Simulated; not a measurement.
A surface is cut from this relaxed crystal of Ti$_{2}$C:

```cif
data_structure
_symmetry_space_group_name_H-M 'P 1'
_symmetry_Int_Tables_number 1
_cell_length_a 5.1451
_cell_length_b 5.1451
_cell_length_c 5.1451
_cell_angle_alpha 34.874
_cell_angle_beta 34.874
_cell_angle_gamma 34.874
_cell_volume 39.75
loop_
_atom_site_label
_atom_site_type_symbol
_atom_site_fract_x
_atom_site_fract_y
_atom_site_fract_z
_atom_site_occupancy
Ti1 Ti 0.24531 0.24531 0.24531 1
Ti2 Ti 0.75469 0.75469 0.75469 1
C1 C 0.50000 0.50000 0.50000 1
```

Miller indices refer to the conventional cell of R-3m (No. 166), a = 3.084 Å, b = 3.084 Å, c = 14.482 Å, α = 90.00°, β = 90.00°, γ = 120.00°.

Consider the (001) slab of 9 planes, 11.9 Å thick with 15 Å of vacuum as cut; outer planes Ti (top) and Ti (bottom), all atoms relaxed.

These are results of DFT PBE, scalar-relativistic, plane waves, PAW, not measurements. Cutoff 420 eV; k points 12×12×1 on the computed 9-atom cell (Γ-centred); Gaussian smearing, width 0.10 eV; no spin polarisation. The cell repeats along c with a dipole correction in the vacuum.

Question: Estimate the surface energy (mean of both faces).

Answer: 1.81 J/m².

Question: Estimate the work function.

Answer: 4.49 eV.

Question: The top two planes lie 1.139 Å apart in the bulk. How does relaxation change this?

Answer: The spacing becomes 1.087 Å (-4.6 %).

Wall-clock times, where recorded: PBE single point (2 runs, 3 to 9 atoms), 6.8 to 15 s each; PBE cell relaxation (3 atoms), 68 s; PBE relaxation (9 atoms), 69 s. They ran on one thread of Intel Xeon 6975P-C (Granite Rapids). The times give a sense of scale, and aren't a controlled comparison. The hosts were shared with other jobs. The program was a development build.
